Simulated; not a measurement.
Runs of the program on YSe. The structure is cubic, space group Fm-3m (No. 225). Conventional cell: a = 5.703 Å, b = 5.703 Å, c = 5.703 Å, α = 90.00°, β = 90.00°, γ = 90.00°. Around Y (site symmetry m-3m) lie 6 Se at 2.85 Å. Se (site symmetry m-3m) is surrounded by 6 Y at 2.85 Å.

```csv
task,level,spin,cell,cutoff (eV),points for each segment of the path,gap on the mesh (eV),pressure (GPa),relaxed volume (Å³/atom)
relaxation of cell and atoms,LDA,off,relaxed,420,-,none,0.0,22.47
relaxation of cell and atoms,RPBE,off,relaxed,420,-,none,0.0,24.69
relaxation of cell and atoms,PBEsol,off,relaxed,420,-,none,0.0,(a)
relaxation of cell and atoms,BLYP,off,relaxed,420,-,none,0.0,25.29
band structure,PBEsol,off,as given,420,14,none,-0.5,-
relaxation of cell and atoms,revPBE,off,relaxed,420,-,none,0.0,24.51
relaxation of cell and atoms,r2SCAN,off,relaxed,500,-,none,0.0,(b)
band structure,PBEsol,"SOC, no magnetisation",as given,420,14,none,-0.5,-
```

Alike in all rows: potentials or basis built-in PAW; k mesh 8 × 8 × 8; smearing fermi-dirac 0.05 eV.

**Question.** Fill in the values left out.

**Answer.** (a) 23.05; (b) 23.91.

Caveats: the PAW data sets come from PBE, with cores solved anew for the run's functional, which leaves a small shift of forces and pressure; the plane-wave basis is chosen anew once the cell has moved, so the energies of steps on either side of that aren't comparable (some runs).

A k mesh can miss the band edges, and rows without SOC leave out spin-orbit coupling on Se, Y.

A gap of «none» marks a metal or a gap under the smearing width.

Runs at the PBE level aren't shown here.

Cost: 8 timed runs behind this (inputs of 2 atoms) needed 5.3 to 33 s of wall time each (median 8.8 s), on 2 threads of AMD EPYC 7571. Of these: PBEsol band structure, 5.3 s; PBEsol cell relaxation, 6.7 s; revPBE cell relaxation, 8.7 s; RPBE cell relaxation, 8.8 s; r2SCAN cell relaxation, 22 s; PBEsol band structure with spin-orbit coupling, 33 s. Each time covers all that its run computed. The hosts were shared, so the times are rough. The program was a development build.
